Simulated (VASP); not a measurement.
TiPt3: relaxation of cell and atoms with PBE

The system is TiPt3.

```
Ti Pt
1.0
     3.94818    0.00000    0.00000
     0.00000    3.94818    0.00000
     0.00000    0.00000    3.94818
Ti Pt
1 3
Direct
  0.00000 0.00000 0.00000
  0.00000 0.50000 0.50000
  0.50000 0.00000 0.50000
  0.50000 0.50000 0.00000
```

* Program: VASP 6.6.1
* Task: relaxation of cell and atoms
* Functional: PBE
* Potentials or basis: VASP PAW PBE potentials, release 64 (Ti_sv, Pt)
* Cutoff: 600 eV
* k mesh: 10 × 10 × 10
* Occupations: gaussian, width 0.1 eV
* Spin: no spin polarisation
* Dipole correction: no
* Further INCAR settings: ALGO = Fast; EDIFF = 1e-06; IBRION = 2; EDIFFG = -0.005; NSW = 100; ISIF = 3

```
Relaxed volume                         : 15.37 Å³/atom
Relaxed cell                           : a = 3.947 Å, b = 3.947 Å, c = 3.947 Å, α = 90.00°, β = 90.00°, γ = 90.00°
Space group after relaxing (to 0.05 Å) : Pm-3m (No. 221)
Energy gained by relaxing              : 0.0 meV/atom
Ionic steps                            : 3
Pressure after relaxing                : 0.0 GPa
Band gap on the k mesh                 : none (metal or under the smearing width)
```

Final structure:
```
Ti Pt
1.0
     3.94654    0.00000    0.00000
     0.00000    3.94654    0.00000
     0.00000    0.00000    3.94654
Ti Pt
1 3
Direct
  0.00000 0.00000 0.00000
  0.00000 0.50000 0.50000
  0.50000 0.00000 0.50000
  0.50000 0.50000 0.00000
```

Levels at points of the mesh, in eV from the Fermi level:
| k point | band 17 | band 18 | band 19 | band 20 | band 21 | band 22 | band 23 | band 24 | band 25 |
| --- | --- | --- | --- | --- | --- | --- | --- | --- | --- |
| (0.00, 0.00, 0.00) | -0.54 | 0.01 | 0.01 | 0.01 | 1.30 | 1.30 | 1.60 | 1.60 | 1.60 |
| (0.50, 0.00, 0.00) | -2.55 | -2.55 | -2.49 | -1.33 | -0.19 | -0.19 | 0.01 | 0.45 | 0.72 |
| (0.50, 0.50, 0.00) | -2.96 | -2.96 | -2.31 | -2.21 | -2.15 | 0.20 | 0.20 | 1.40 | 1.40 |
| (0.50, 0.50, 0.50) | -0.82 | -0.62 | -0.62 | -0.62 | -0.46 | -0.46 | -0.46 | 1.12 | 1.12 |

Run time: 110 s on 1 thread of Intel(R) Xeon(R) 6975P-C (Granite Rapids) (shared host), peak memory 0.25 GiB.

Spin-orbit coupling is left out, which matters for the levels of Pt.
